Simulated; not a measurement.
## Density of states of NiCl2

```cif
data_structure
_symmetry_space_group_name_H-M 'C2/m'
_symmetry_Int_Tables_number 12
_cell_length_a 6.0807
_cell_length_b 3.5435
_cell_length_c 6.1300
_cell_angle_alpha 90.000
_cell_angle_beta 109.403
_cell_angle_gamma 90.000
_cell_volume 124.58
loop_
_atom_site_label
_atom_site_type_symbol
_atom_site_symmetry_multiplicity
_atom_site_Wyckoff_symbol
_atom_site_fract_x
_atom_site_fract_y
_atom_site_fract_z
_atom_site_occupancy
Ni1 Ni 2 a 0.00000 0.00000 0.00000 1
Cl1 Cl 4 i 0.75000 0.50000 0.75000 1
```

The runs use the primitive cell with vectors (3.040, -1.772, 0.000), (3.040, 1.772, 0.000), (-2.036, 0.000, 5.782) Å, to which the k mesh refers.

The cell comes from COD entry 5910127, which wasn't checked; take it as a given geometry.

Semilocal functionals without U often leave such compounds metallic or with too small a gap, and the real magnetic order may differ.

Other magnetic orders may lie lower; this is the state that the run reached.

These are results of DFT, PBE, all-electron LAPW, scalar-relativistic, not measurements.

Numerical set-up: a Γ-centred 12×12×7 k mesh, Fermi–Dirac smearing of 0.08 eV, basis error target 1 meV/atom, spin-polarised from start moments Ni1 1.5 μB, ending with a cell moment of 2.00 μB.

States per eV and cell, averaged over 0.4 eV, from -5.0 to 6.0 eV, with energies (bin centres) from the valence-band top; empty bins are left out. The partial columns, the largest 3 alone, are projections on Löwdin-orthogonalised atomic shells (those that the program's projection atoms carry: the occupied ones and, for some elements, an empty d or f shell; other empty shells have no column), summed over atoms of an element and both spins. Weights on diffuse s and p shells depend on that basis and aren't pure angular character.

| E (eV) | spin-up | spin-down | Cl 3p | Ni 3d | Ni 4s |
| --- | --- | --- | --- | --- | --- |
| -4.9 | 0.12 | 0.00 | 0.09 | 0.01 | 0.02 |
| -4.5 | 1.21 | 0.48 | 1.26 | 0.12 | 0.27 |
| -4.1 | 2.14 | 1.63 | 2.85 | 0.36 | 0.43 |
| -3.7 | 1.79 | 1.68 | 2.64 | 0.65 | 0.09 |
| -3.3 | 3.73 | 0.83 | 2.43 | 2.03 | 0.03 |
| -2.9 | 1.54 | 1.31 | 2.14 | 0.62 | 0.03 |
| -2.5 | 1.77 | 2.30 | 3.22 | 0.76 | 0.03 |
| -2.1 | 1.78 | 3.91 | 4.43 | 1.16 | 0.02 |
| -1.7 | 1.21 | 1.88 | 2.15 | 0.89 | 0.01 |
| -1.3 | 4.10 | 0.80 | 1.20 | 3.64 | 0.02 |
| -0.9 | 3.28 | 0.16 | 1.12 | 2.30 | 0.01 |
| -0.5 | 2.72 | 4.03 | 1.86 | 4.83 | 0.02 |
| -0.1 | 2.12 | 3.47 | 1.79 | 3.76 | 0.01 |
| 1.1 | 0.00 | 0.55 | 0.11 | 0.43 | 0.00 |
| 1.5 | 0.00 | 4.44 | 1.15 | 3.23 | 0.00 |
| 1.9 | 0.00 | 0.02 | 0.00 | 0.01 | 0.00 |
| 4.7 | 0.06 | 0.01 | 0.01 | 0.00 | 0.05 |
| 5.1 | 0.32 | 0.11 | 0.08 | 0.00 | 0.27 |
| 5.5 | 0.96 | 0.40 | 0.29 | 0.00 | 0.85 |
| 5.9 | 1.15 | 1.23 | 0.53 | 0.00 | 1.50 |

(1) Which of the resolved shells contributes most in the top eV of the valence band?

(2) Where is the centre of the filled Ni 3d states between -13 eV and the top of the filled states?

## Answers

(1) Ni 3d, with 69 % of all states there; Cl 3p follows with 30 %.

(2) -1.41 eV from the valence-band top.

Run time: the run behind this (3 atoms in its input) took 4.9 min (wall time) on one thread of Arm Neoverse V1. The command was `dft run input.yaml --threads 1 --pin off --max-ram 6144MiB --backend cpu --events-out ev --progress --plain --runs-dir out`. The host was shared with other jobs. The program was a development build.
